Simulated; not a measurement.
# SnS2 (P-3m1): equation of state with a fit

Wanted for SnS2 (P-3m1): an equation of state with a fit.

All numbers are computed with an electronic-structure code through its Python package. Level of theory: DFT LDA, plane waves, PAW.

### Step 1. The system

Symmetry: P-3m1, No. 164, trigonal system. Conventional cell: a = 3.639 Å, b = 3.639 Å, c = 5.868 Å, α = 90.00°, β = 90.00°, γ = 120.00°. Sn (site symmetry -3m) is surrounded by 6 S at 2.56 Å. Around S (site symmetry 3m) lie 3 Sn at 2.56 Å.

No structure file is read: the coordinates are typed or built in the script.

### Step 2. The script

Contents of eos_sns2.py:

```python
"""Bulk modulus of SnS2 from an E(V) curve."""

import dft
import numpy as np

VECTORS = np.array([
    [3.639, 0.0, 0.0],
    [-1.8195, 3.151466, 0.0],
    [0.0, 0.0, 5.868],
])
SITES = [
    ("Sn", (0.0, 0.0, 0.0)),
    ("S", (1 / 3, 2 / 3, 0.25)),
    ("S", (2 / 3, 1 / 3, 0.75)),
]


def build(cell):
    crystal = dft.Crystal(lattice=dft.Lattice.of(cell))
    for symbol, position in SITES:
        crystal = crystal.atom(symbol, position)
    return crystal


def main() -> None:
    # scale the volume, keep shape and fractions
    volumes, energies, pressures = [], [], []
    for scale in np.linspace(0.88, 1.12, 7):
        cell = VECTORS * scale ** (1 / 3)
        calc = (
            build(cell).calculation()
            .functional("lda")
            .basis(18 * dft.Ha, xc_grid=2)
            .accuracy("medium")  # preset for grids and thresholds
            .occupations("fixed")  # no smearing
            .kpoints(6, 6, 4)  # sampling of the Brillouin zone
            .stress()
        )
        summary = calc.run(threads=1, pin="off").report
        volumes.append(abs(np.linalg.det(cell)) / len(SITES))
        energies.append(summary["free_energy_ev"] / len(SITES))
        pressures.append(np.trace(summary["stress_gpa"]) / 3)
        print(f"V = {volumes[-1]:8.4f} A^3/atom  F = {energies[-1]:.5f} eV/atom  P = {pressures[-1]:8.3f} GPa")

    # third-order Birch-Murnaghan: a cubic in V^(-2/3)
    x = np.array(volumes) ** (-2 / 3)
    poly = np.polynomial.Polynomial.fit(x, energies, 3).convert()
    roots = poly.deriv().roots()
    x0 = min((r.real for r in roots if abs(r.imag) < 1e-9 and poly.deriv(2)(r.real) > 0), key=lambda r: abs(r - x.mean()))
    v0 = x0 ** -1.5
    b0 = 4 / 9 * poly.deriv(2)(x0) * v0 ** (-7 / 3) * 160.21766
    b1 = 4 + 2 / 3 * x0 * poly.deriv(3)(x0) / poly.deriv(2)(x0)
    print(f"V0 = {v0:.4f} A^3/atom, B0 = {b0:.1f} GPa, dB/dP = {b1:.2f}")


if __name__ == "__main__":
    main()
```

### Step 3. The input behind the calls

The package turns the script's settings into the engine's input (first run):

```yaml
crystal:
  lattice:
    - [3.487195371970294, 0.0, 0.0]
    - [-1.743597685985147, 3.019999354251645, 0.0]
    - [0.0, 0.0, 5.623210344248884]
  atoms:
    - { symbol: Sn, position: [0.0, 0.0, 0.0] }
    - { symbol: S, position: [0.3333333333333333, 0.6666666666666666, 0.25] }
    - { symbol: S, position: [0.6666666666666666, 0.3333333333333333, 0.75] }
accuracy: medium
basis:
  ecutwfc: 489.804952427784
  xc_grid: 2
kpoints:
  mp_grid:
    grid: [6, 6, 4]
hamiltonian:
  xc: lda
scf:
  occupations:
    method: fixed
output:
  stress: true
```

### Step 4. The run

Launch:

```
$ python eos_sns2.py
```

Output:

```text
V =  19.7400 A^3/atom  F = -2539.83609 eV/atom  P =   13.515 GPa
V =  20.6372 A^3/atom  F = -2539.89477 eV/atom  P =    7.665 GPa
V =  21.5345 A^3/atom  F = -2539.92418 eV/atom  P =    3.019 GPa
V =  22.4318 A^3/atom  F = -2539.93036 eV/atom  P =   -0.674 GPa
V =  23.3290 A^3/atom  F = -2539.91806 eV/atom  P =   -3.603 GPa
V =  24.2263 A^3/atom  F = -2539.89115 eV/atom  P =   -5.920 GPa
V =  25.1236 A^3/atom  F = -2539.85268 eV/atom  P =   -7.744 GPa
V0 = 22.2520 A^3/atom, B0 = 85.1 GPa, dB/dP = 4.72
```

Wall time 7.1 s (1 thread of Intel Xeon 6975P-C (Granite Rapids), shared host); peak memory 0.44 GiB.

### Step 5. What changed from run to run

The engine's inputs for some of the other runs:

Run 4, against run 1:

```diff
@@ -3,3 +3,3 @@
-    - [3.487195371970294, 0.0, 0.0]
-    - [-1.743597685985147, 3.019999354251645, 0.0]
-    - [0.0, 0.0, 5.623210344248884]
+    - [3.639, 0.0, 0.0]
+    - [-1.8195, 3.151466, 0.0]
+    - [0.0, 0.0, 5.868]
```

Run 5, against run 1:

```diff
@@ -3,3 +3,3 @@
-    - [3.487195371970294, 0.0, 0.0]
-    - [-1.743597685985147, 3.019999354251645, 0.0]
-    - [0.0, 0.0, 5.623210344248884]
+    - [3.6868870705016246, 0.0, 0.0]
+    - [-1.8434435352508123, 3.1929374137195587, 0.0]
+    - [0.0, 0.0, 5.9452193816168]
```

Run 7, against run 1:

```diff
@@ -3,3 +3,3 @@
-    - [3.487195371970294, 0.0, 0.0]
-    - [-1.743597685985147, 3.019999354251645, 0.0]
-    - [0.0, 0.0, 5.623210344248884]
+    - [3.7790972073272333, 0.0, 0.0]
+    - [-1.8895486036636167, 3.2727937234368585, 0.0]
+    - [0.0, 0.0, 6.093911077932456]
```

### Step 6. What each run gave

From the records of these 7 runs:

```tsv
run	volume (Å³/atom)	energy from run 4 (meV/atom)	pressure (GPa)	gap on the mesh (eV)	SCF cycles	CPU time (s)
1	19.740	94.26	13.51	1.50	6	0.81
2	20.637	35.59	7.67	1.42	6	0.78
3	21.534	6.17	3.02	1.35	6	0.78
4	22.432	0.00	-0.67	1.28	6	0.84
5	23.329	12.29	-3.60	1.21	7	0.91
6	24.226	39.21	-5.92	1.15	6	0.97
7	25.124	77.68	-7.74	1.08	6	0.92
```

### Step 7. Summary of results

| quantity | value |
| --- | --- |
| runs compared | 7 |
| range of energy | 94.26 meV/atom |
| lowest point, volume (Å³/atom) | 22.432 |
| equilibrium volume (fit) | 22.25 Å³/atom |
| bulk modulus (fit) | 85 GPa |

A third-order Birch-Murnaghan fit through the 7 points (the script's own form may differ a little) has its minimum at 22.25 Å³ an atom, 0.8 % below the typed cell, with a bulk modulus of 85 GPa and dB/dP = 4.7. From that minimum the energy rises by 94.6 meV an atom on the compressed side and 78.0 meV on the expanded side. Caveats:
- The settings weren't tested for convergence.
- Shape and fractional positions are held along the curve, so the bulk modulus is an upper value where they are free to relax.
- The structure is a deposited one; the phase is the one named, whichever is stable at ambient conditions.
